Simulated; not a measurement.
## Sensitivity of the gradients in InBiO₃ to the input

Cell: an entry of the Crystallography Open Database (COD) whose atoms were relaxed with PBE, the cell held.

Space group Pna2_1 (No. 33); a = 5.9546, b = 5.6018, c = 8.3863 Å.

```csv
site,Wyckoff,site symmetry,x,y,z
In,4a,1,0.9978,0.4997,0.0167
Bi,4a,1,0.0575,0.9987,0.7893
O9,4a,1,0.2088,0.1953,0.4358
O13,4a,1,0.3407,0.6563,0.5296
O17,4a,1,0.9514,0.3850,0.7582
```

One atom of each set is listed.

Reference run. All values are calculated (DFT, PBE, plane waves and PAW, scalar-relativistic, 420 eV cutoff, Γ-centred 4×4×3 k-points, Fermi–Dirac smearing 0.02 eV), not measured.

Question: The input is changed as follows: `kpoints.mp_grid.grid`: [4, 4, 3] → [5, 5, 4]; `basis.ecutwfc`: not typed → 29.4 Ry; `scf.occupations.method`: fermi_dirac → gaussian; `scf.occupations.width`: 0.02 → 0.025. What happens to V_zz (10²¹ V/m²) and η?

Answer: 

```tsv
site	V_zz reference	η reference	V_zz changed	η changed
In	2.98	0.07	2.98	0.08
Bi	16.05	0.69	16.07	0.69
O9	-3.59	0.70	-3.59	0.70
O13	-5.67	0.30	-5.66	0.30
O17	-4.16	0.72	-4.15	0.72
```

No V_zz moves by more than 0.02. The gap of 2.9 eV is far wider than the smearing, so the levels stay full or empty whatever the smearing's form; with a small gap this would fail. New warnings: cutoff below recommended. In the changed run the cutoff of 400 eV lies below the one recommended for these PAW files, yet the gradients stay close to the reference.

On the reference run: At this cell the principal stresses reach 6 GPa in size with PBE, which can matter for small gradients. Spin–orbit coupling is left out, which by the program's warning shifts gradients at and beside heavy atoms such as Bi by some per cent, and by up to a factor of two. The database positions were far from equilibrium, so the relaxed structure may not be the compound's real one.

Time and hardware: of two timed runs behind this (inputs of 20 atoms), the shorter took 1.7 min of wall time and the longer 4.2 min, on one thread of Arm Neoverse V2. Launch command: `dft run input.yaml --threads 1 --pin off --max-ram 3072MiB --backend cpu --events-out ev --progress --plain --runs-dir out`. The hosts were shared with other jobs. The program was a development build.
